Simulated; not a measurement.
A plane-wave DFT run (scalar-relativistic PAW potentials unless the input names others): input and command.

```yaml
crystal:
  lattice:
    - [-1.6497664491, 1.6497664491, 1.6497664491]
    - [1.6497664491, -1.6497664491, 1.6497664491]
    - [1.6497664491, 1.6497664491, -1.6497664491]
  atoms:
    - { symbol: Ta, position: [0.0, 0.0, 0.0] }
basis:
  ecutwfc: 420
kpoints:
  mp_grid: { grid: [20, 20, 20] }
hamiltonian:
  xc: pbe
  hubbard: { sites: [{ species: Ta, l: f, u_eff: 30.0 }] }
scf:
  occupations: { method: fermi_dirac, width: 0.15 }
  max_iter: 80
output:
  forces: true
  eigenvalues: true
  stress: true
```

```bash
dft run input.yaml --threads 1 --pin off --max-ram 3072MiB --backend cpu --events-out ev --progress --plain --runs-dir out
```

What is wrong with this input?

The program refuses it, because of a U on a shell that isn't there (hamiltonian.hubbard: not typed → {"sites": [{"species": "Ta", "l": "f", "u_eff": 30.0}]}). Without that key it is accepted.

Abridged log:
```
Error: inconsistent input (hamiltonian.hubbard.sites[].l, hamiltonian.hubbard.sites[].shell): hamiltonian.hubbard: the Ta pseudopotential carries no l=3 pseudo-atomic shell — pick an l its table provides
```